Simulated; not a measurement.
# Convergence of CuPd with the plane-wave cutoff

All numbers below come from DFT PBE, scalar-relativistic, plane waves, PAW.

```xyz
2
Lattice="1.5173 -2.1970 0.0000 1.5173 2.1970 0.0000 0.0000 0.0000 4.1880" Properties=species:S:1:pos:R:3 pbc="T T T"
Cu    0.0000    0.0000    0.0000
Pd    1.5173    0.0000    2.0940
```

- Γ-centred k-mesh: 16×16×10
- occupation rule: Gaussian smearing, 0.1 eV
- spin treatment: unpolarised
- valence charge of the PAW sets: Cu 19, Pd 18

The atoms are held and the plane-wave cutoff is swept. Energies are extrapolated to zero smearing and count from the reference run, 600 eV. The cell isn't necessarily relaxed at this level. Pressure is positive in compression and holds a correction for the finite cutoff (Pulay stress).

Problem. One run gave ΔE = 13.7 meV/atom and P = -0.10 GPa. Which plane-wave cutoff did it use, of 200, 250, 300, 350, 420, 500?

Solution. 350 eV. All runs:

```tsv
cutoff (eV)	ΔE (meV/atom)	P (GPa)	plane waves at Γ
200	13459	2.46	175
250	2162	4.76	261
300	223	0.22	329
350	13.7	-0.10	411
420	3.03	-0.16	543
500	0.53	-0.19	707
600	0.00	-0.21	915
```

Timing: 7 timed runs behind this (PBE single point; inputs of 2 atoms) took 3.9 to 9.8 s of wall time each (median 5.4 s), on 2 threads (processor not recorded). The program was a development build.
